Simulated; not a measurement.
Runs of the program on CdInGaS4. Symmetry: P3m1, No. 156, trigonal system. The conventional cell has a = 3.915 Å, b = 3.915 Å, c = 12.725 Å, α = 90.00°, β = 90.00°, γ = 120.00°. In (site symmetry 3m) is surrounded by 4 S at 2.46 to 2.72 Å. Cd (site symmetry 3m) has 4 S at 2.45 to 2.48 Å as nearest neighbours. Around Ga (site symmetry 3m) lie 4 S at 2.34 to 2.37 Å. S (site symmetry 3m) has 3 Cd at 2.45 Å and 1 In at 2.46 Å as nearest neighbours. Around S (site symmetry 3m) lie 3 In at 2.72 Å. Around S (site symmetry 3m) lie 1 Ga at 2.34 Å. S (site symmetry 3m) is surrounded by 3 Ga at 2.37 Å and 1 Cd at 2.48 Å.

```csv
task,level,potentials or basis,spin,cell,cutoff (eV),smearing,gap on the mesh (eV),pressure (GPa),largest force (eV/Å)
density of states,RPBE+D4,built-in PAW,"SOC, no magnetisation",as given,420,fermi-dirac 0.01 eV,none,-0.6,3.17
single point,RPBE,built-in PAW earlier set,off,as given,1300,methfessel-paxton 0.025 eV,none,4.1,3.25
single point,PBE,built-in PAW,off,"atoms moved at random, drawn with an rms of 0.05 Å",420,fermi-dirac 0.05 eV,none,2.1,3.20
density of states,PBEsol,built-in PAW,"collinear, ferromagnetic start",as given,420,gaussian 0.02 eV,none,(b),3.05
ladder of functionals,revPBE+D3(BJ),NC with PseudoDojo standard (PBE files),off,as given,1088,gaussian 0.05 eV,none,-0.6,3.21
single point,PBE,built-in PAW,off,as given,420,fermi-dirac 0.05 eV,none,2.1,(a)
```

Alike in all rows: k mesh 8 × 8 × 2.

Problem. Fill in the values left out.

Solution. (a) 3.10; (b) -0.9.

Caveats: forces of over 1 eV/Å show positions far from the minimum, so gaps and moduli don't describe the material at rest (some runs); the PAW data sets come from PBE, with cores solved anew for the run's functional, which leaves a small shift of forces and pressure (some runs); pairwise dispersion overbinds metals, which lowers pressure and volume (some runs); the potentials were made for another functional, which shifts forces and pressure (some runs).

A k mesh can miss the band edges, and rows without SOC leave out spin-orbit coupling on Cd, Ga, In.

A gap of «none» marks a metal or a gap under the smearing width.

The runs don't all hold the same shells in valence.

Timing: 6 timed runs behind this (inputs of 7 atoms) took 8.4 s to 1.8 min of wall time each (median 36 s), on 4 threads of AMD EPYC 7R43 (Zen 3). For example: PBE single point (2 runs), 8.4 to 14 s each; RPBE single point, 75 s. Launch command: `dft run input.yaml --threads 4 --pin off --max-ram 10240MiB --backend cpu --events-out ev --progress --plain --runs-dir out`. This isn't a like-for-like benchmark. The hosts were shared, and the program was a development build.
